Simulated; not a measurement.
Crystal: GdZn.

```xyz
2
Lattice="3.6180 0.0000 0.0000 0.0000 3.6180 0.0000 0.0000 0.0000 3.6180" Properties=species:S:1:pos:R:3 pbc="T T T"
Gd    0.0000    0.0000    0.0000
Zn    1.8090    1.8090    1.8090
```

Program: an electronic-structure code. Alike in all runs: spin collinear, ferromagnetic start; cell as given; k mesh 7 × 7 × 7; smearing fermi-dirac 0.05 eV; basis error allowed 0.001 eV/atom.

**Question.** Order these runs on this cell by their pressure, lowest first.
A. level PBEsol; potentials or basis all-electron LAPW, non-relativistic; cutoff (eV) 196
B. level r2SCAN; potentials or basis all-electron LAPW, scalar-relativistic; cutoff (eV) 197
C. level PBEsol; potentials or basis all-electron LAPW, scalar-relativistic; cutoff (eV) 197
D. level LDA; potentials or basis all-electron LAPW, scalar-relativistic; cutoff (eV) 197

**Answer.** D (-6.0 GPa), C (-3.7 GPa), B (-1.6 GPa), A (2.2 GPa).

Caveats: an open f shell can end in a state above the lowest; relativity is left out, which matters for the heavier elements (some runs).

Not every run made on this cell is shown here.

Wall time of the runs with 2 atoms in the input: PBEsol single point, 17 s; LDA band structure, 25 s; r2SCAN band structure, 42 s; PBEsol band structure, 54 s. They ran on 2 threads of various Arm Neoverse and Intel Xeon processors. Each time covers all that its run computed. The hosts were shared, and the program was a development build.
